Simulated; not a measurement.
InAg₃, one cell by several methods

```
In Ag
1.0
     4.14400    0.00000    0.00000
     0.00000    4.14400    0.00000
     0.00000    0.00000    4.14400
In Ag
1 3
Cartesian
  0.0000 0.0000 0.0000
  0.0000 2.0720 2.0720
  2.0720 0.0000 2.0720
  2.0720 2.0720 0.0000
```

Atom numbers follow the list: In1, Ag2, Ag3, Ag4.

Conventional cell: a = 4.144 Å, b = 4.144 Å, c = 4.144 Å, α = 90.00°, β = 90.00°, γ = 90.00°. Around In (atom 1) lie 12 Ag at 2.93 Å. Ag (atom 2) is surrounded by 4 In at 2.93 Å and 8 Ag at 2.93 Å.

The geometry is COD entry 1510013, unchecked; take it as a test cell.

Spin–orbit coupling is left out, though it moves levels of the heavy atoms by tenths of an eV or more.

Methods: DFT, PBE, PAW with the program's default frozen-core files, scalar-relativistic; DFT, PBE, all-electron PAW with datasets made for the crystal, scalar-relativistic; DFT, PBE, all-electron LAPW, scalar-relativistic.

For PAW: a Γ-centred 9×9×9 k mesh, Fermi–Dirac smearing of 0.05 eV, cutoff 420 eV, no spin polarisation. The crystal-made all-electron datasets (AE datasets) take a cutoff of 260 eV at this cell. LAPW targets a basis error of 0.5 meV/atom. The runs share mesh, smearing and spin set-up. Plane-wave (PAW) pressures include the program's estimate of the Pulay term.

Stress and pressure are positive in compression.

No spin–orbit coupling: at heavy atoms the gradients can be off by tens of per cent for that reason.

In a metal, gradients converge slowly with the k mesh: the values move by tens of per cent from one mesh to another, at times in sign, so only the comparison on one mesh counts.

Levels count from the Fermi level.

| quantity | PAW | AE datasets | LAPW |
| --- | --- | --- | --- |
| pressure (GPa) | 6.33 | 6.31 | 6.32 |
| highest filled level at X (eV) | -3.384 | -3.386 | -3.386 |
| lowest empty level at X (eV) | 3.196 | 3.197 | 3.197 |
| highest filled level at M (eV) | -1.785 | -1.785 | -1.785 |
| lowest empty level at M (eV) | 5.529 | 5.530 | 5.530 |
| highest filled level at R (eV) | -0.459 | -0.458 | -0.458 |
| lowest empty level at R (eV) | 1.898 | 1.898 | 1.898 |
| field gradient Vzz at Ag2 (10²¹ V/m²) | -3.63 | -3.63 | – |

Cost: 3 timed runs behind this (inputs of 4 atoms) took 20 to 56 s of wall time each, on one thread (processor not recorded). The program was a development build.
